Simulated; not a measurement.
**ZrO₂: what a change does to the field gradients**

Base: a COD entry, whose atoms a relaxation with PBE at fixed cell left in place.

```
CELL_PARAMETERS angstrom
0.00000 2.54500 2.54500
2.54500 0.00000 2.54500
2.54500 2.54500 0.00000
ATOMIC_POSITIONS crystal
Zr 0.00000 0.00000 0.00000
O 0.25000 0.25000 0.25000
O 0.75000 0.75000 0.75000
```

Sites (sets of like atoms) are named by element and the number of their first atom in this list.

The numbers come from a DFT calculation (PBE, plane waves and PAW, scalar-relativistic, 420 eV cutoff, Γ-centred 10×10×10 k-points, Fermi–Dirac smearing 0.02 eV).

Gradients in 10²¹ V/m²:

```tsv
site	atoms	V_zz base	η base	V_zz variant	η variant
Zr	1	0.00	–	1.58	0.00
O	2, 3	0.00	–	-0.96	0.00
```

Task: Which change was made?
A. volume scaled by 0.98, ions relaxed
B. z stretched by 3 %, ions relaxed
C. volume scaled by 1.06, ions relaxed
D. z compressed by 3 %, ions relaxed

Result: D. The largest change of V_zz is on Zr, from 0.00 to 1.58.

For the base: This high-symmetry form of ZrO2 is unstable when cold, to shifts of the oxygen columns, towards the tetragonal form. The symmetry of the cell holds that distortion back, wholly or in part, and it would change the field gradients, the more the larger the distortion.
For the variant: Without spin–orbit coupling (the program notes it for Zr) the gradients can shift by some per cent, and by up to a factor of two, as the program warns. At this changed cell the PBE pressure is 12 GPa.

Run times: 5 timed runs behind this (inputs of 3 atoms) needed 2.6 to 4.1 s of wall time each (median 2.8 s), on one thread of Intel Xeon Platinum 8488C (Sapphire Rapids). Launch command: `dft run input.yaml --threads 1 --pin off --max-ram 3072MiB --backend cpu --events-out ev --progress --plain --runs-dir out`. The hosts were shared with other jobs. The program was a development build.
